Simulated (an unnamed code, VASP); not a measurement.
# CoO: VASP beside the unnamed code

The input INCAR:

```
PREC = Accurate ; ENCUT = 520
EDIFF = 1E-6 ; ISMEAR = -1
SIGMA = 0.05 ; LREAL = F
LASPH = T ; NELM = 60
ALGO = Normal ; ISIF = 2
LWAVE = F ; LCHARG = F
GGA = PS ; NBANDS = 14
```

File KPOINTS:

```
Automatic mesh
0
Gamma
  12 12 12
```

The input POSCAR:

```
CoO
1.0
   -1.5080000000      1.5080000000      2.1072475377
    1.5080000000     -1.5080000000      2.1072475377
    1.5080000000      1.5080000000     -2.1072475377
Co O
1 1
Direct
    0.0000000000      0.0000000000      0.0000000000
    0.5000000000      0.5000000000      0.0000000000
```

File input.yaml:

```yaml
crystal:
  lattice:
    - [-1.508, 1.508, 2.1072475377]
    - [1.508, -1.508, 2.1072475377]
    - [1.508, 1.508, -2.1072475377]
  atoms:
    - { symbol: Co, position: [0.0, 0.0, 0.0] }
    - { symbol: O, position: [0.5, 0.5, 0.0] }
kpoints:
  mp_grid: { grid: [12, 12, 12] }
scf:
  occupations: { method: fermi_dirac, width: 0.05 }
hamiltonian:
  xc: pbesol
  pseudopotentials: { kind: all_electron, lapw: { basis_error: 0.001 } }
output:
  forces: true
  stress: true
  eigenvalues: true
```

Alike in both runs: task single point; functional PBEsol; k mesh 12 × 12 × 12; occupations fermi-dirac, width 0.05 eV; no spin polarisation.

|  | VASP | unnamed code |
| --- | --- | --- |
| version | VASP 6.6.1 | unnamed code |
| potentials or method | VASP PAW PBE potentials, release 64 (Co, O) | all-electron LAPW, scalar-relativistic |
| plane-wave cutoff (eV) | 520 | see its input |

VASP gave:

- gap on the k mesh at the Fermi level (eV): none
- pressure (GPa): -27.4
- largest component of the traceless stress (GPa): 0.26

Task: Estimate the unnamed code's values.

Result: gap on the k mesh at the Fermi level (eV): none; pressure (GPa): -27.3; largest component of the traceless stress (GPa): 0.20.

A gap of «none» marks a metal or a gap that the smearing closes. The unnamed code ran all-electron here, so the differences hold the error of VASP's frozen core and of both bases.

Caveats: an odd number of electrons without spin polarisation forces a metal; a magnetic or distorted state may lie lower; the run has no spin polarisation; semilocal functionals often make such compounds metallic where correlation or magnetic order opens a gap, which also shifts bond lengths; so large a pressure means that the cell lies far from this level's equilibrium, or that cutoff or potentials fall short (VASP); the potentials were made for another functional, which shifts forces and pressure (VASP). Spin polarisation is off, so any magnetic state and its effect on volume and gap are missing.

How long it took:

- unnamed code: 21 s of wall time on 2 threads of an Arm Neoverse N1, started by `dft run input.yaml --threads 2 --pin off --max-ram 6144MiB --backend cpu --events-out ev --progress --plain --runs-dir out`.

Each time is that of a single run on a host shared with other jobs, which can slow it. A run may also have computed things that aren't shown. The unnamed code was a development build.
